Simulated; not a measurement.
This script for a comparison of functionals at one structure of HgTe, space group I-4m2 with the program's Python interface holds a mistake.

The script, `xc.py`:
```python
# -*- coding: utf-8 -*-
"""Functional comparison for HgTe (totals differ with the potentials too)."""

import dft as az
import pandas as pd


def main():
    structure = (
        az.Lattice.from_parameters(6.09121, 6.09121, 3.11882, alpha=90, beta=90, gamma=90)
        .space_group(119, hermann_mauguin="I-4m2")
        .atom("Hg", [0.0, 0.5, 0.25])
        .atom("Te", [0.0, 0.0, 0.0])
        .primitive()
    )

    calc = (
        structure.calculation()
        .basis(420)
        .occupations("fixed")
        .kpoints(8, 8, 8)
        .pseudopotentials("paw")
        .stress()
        .band_table()
    )

    rows = []
    for value in ["blyp", "lda", "pbesol"]:
        r = calc.functional(value).run(threads=1).report
        rows.append((value, r["free_energy_ev"] / len(r["lattice"]["sites"]), r["n_iterations"], sum(r["stress_gpa"][i][i] for i in range(3)) / 3, r["gap_by_band_count_ev"], r["n_kpoints"]))

    table = pd.DataFrame(rows, columns=["functional", "F/atom (eV)", "iterations", "P (GPa)", "gap by band count (eV)", "k-points"])
    print(table.round(5).to_string(index=False))


if __name__ == "__main__":
    main()
```

Running `python xc.py` prints:
```text
RunWarning: iter 1: σ=0 fill of 18 bands saw a band overlap (occupied 12.7899 eV > unoccupied 9.9092 eV) — on an unconverged iterate often a transient of an unconverged empty band; one that stands at [...]
RunWarning: the bands overlap at the fill by count (18 filled at each k-point of a channel): the highest filled level, 12.852353 eV at k-index 4, stands 2.8693 eV over the lowest empty one, 9.983059 [...]
functional  F/atom (eV)  iterations  P (GPa)  gap by band count (eV)  k-points
      blyp -10418.78864           6  5.76626                -2.86929        59
       lda -10174.61864           6 -3.55330                -2.95676        59
    pbesol -10284.59465           6 -1.98733                -3.00415        59
```
(Warnings from the package without file and line, shortened, repeats left out.)

No error stopped it. What is wrong with the input all the same?

The fault: fixed occupations, though the bands overlap at this level of theory. The correction:

```diff
--- before
+++ after
@@ -19,3 +19,3 @@
         .basis(420)
-        .occupations("fixed")
+        .occupations("fermi_dirac", width=0.1)
         .kpoints(8, 8, 8)
@@ -23,3 +23,2 @@
         .stress()
-        .band_table()
     )
@@ -29,5 +28,5 @@
         r = calc.functional(value).run(threads=1).report
-        rows.append((value, r["free_energy_ev"] / len(r["lattice"]["sites"]), r["n_iterations"], sum(r["stress_gpa"][i][i] for i in range(3)) / 3, r["gap_by_band_count_ev"], r["n_kpoints"]))
+        rows.append((value, r["free_energy_ev"] / len(r["lattice"]["sites"]), r["n_iterations"], sum(r["stress_gpa"][i][i] for i in range(3)) / 3, r["n_kpoints"]))
 
-    table = pd.DataFrame(rows, columns=["functional", "F/atom (eV)", "iterations", "P (GPa)", "gap by band count (eV)", "k-points"])
+    table = pd.DataFrame(rows, columns=["functional", "F/atom (eV)", "iterations", "P (GPa)", "k-points"])
     print(table.round(5).to_string(index=False))
```

With that change:

Running `python xc.py` prints:
```text
functional  F/atom (eV)  iterations  P (GPa)  k-points
      blyp -10418.97106           6  4.12236        59
       lda -10174.80525           6 -5.21632        59
    pbesol -10284.78279           7 -3.66493        59
```

What to keep in mind:
- BLYP can be off by several per cent in the lattices of metals, and by several GPa in the pressure at a fixed cell.
- Pressure is positive in compression.
- Spin-orbit coupling, which matters for elements this heavy, is left out.
- The structure comes from a database of computed cells and needn't be a stable or known phase.
- Total energies of different functionals can't be compared; pressures, moments and gaps at this one structure can.
- Timing: 15 s on 1 thread of Intel(R) Xeon(R) Processor @ 2.30GHz (shared host), peak memory 0.62 GiB.
